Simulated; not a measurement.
## Os, one cell by several methods

```
Os
1.0
     2.74613    0.00000    0.00000
    -1.37307    2.37822    0.00000
     0.00000    0.00000    4.32631
Os
2
Cartesian
  0.0000 1.5855 1.0816
  1.3731 0.7927 3.2447
```

Atom numbers follow the list: Os1, Os2.

The cell is the one relaxed in the Materials Project (mp-49), not relaxed further here; entries there can be hypothetical.

Spin–orbit coupling is left out, though it moves levels of the heavy atoms by tenths of an eV or more.

Levels of theory: DFT, r2SCAN, PAW with the program's default frozen-core files, scalar-relativistic; DFT, r2SCAN, all-electron PAW with datasets made for the crystal, scalar-relativistic; DFT, r2SCAN, all-electron LAPW, scalar-relativistic.

For PAW: a Γ-centred 15×15×9 k mesh, Fermi–Dirac smearing of 0.05 eV, cutoff 500 eV, no spin polarisation; the PAW files were made with PBE, and the program remakes their frozen cores for this functional. The crystal-made all-electron datasets (AE datasets) take a cutoff of 300 eV at this cell. LAPW targets a basis error of 0.25 meV/atom. The runs share mesh, smearing and spin set-up. Plane-wave (PAW) pressures include the program's estimate of the Pulay term.

Stress and pressure are positive in compression.

No spin–orbit coupling: at heavy atoms the gradients can be off by tens of per cent for that reason.

In a metal, gradients converge slowly with the k mesh: the values move by tens of per cent from one mesh to another, at times in sign, so only the comparison on one mesh counts.

Levels count from the Fermi level.

```
                             quantity     PAW  AE datasets    LAPW
                       pressure (GPa)   -3.41        -3.36   -3.36
                      stress xx (GPa)   -3.92        -3.88   -3.87
                      stress zz (GPa)   -2.39        -2.34   -2.34
       highest filled level at L (eV)  -0.202       -0.203  -0.203
         lowest empty level at L (eV)   2.436        2.436   2.436
       highest filled level at H (eV)  -1.401       -1.402  -1.402
         lowest empty level at H (eV)   1.687        1.687   1.687
field gradient Vzz at Os1 (10²¹ V/m²)   -6.27        -6.23       –
```

PAW's pressure differs from the LAPW value by -0.05 GPa.

Cost: 3 timed runs behind this (inputs of 2 atoms) needed 25 s to 2.2 min of wall time each, on one thread (processor not recorded). The program was a development build.
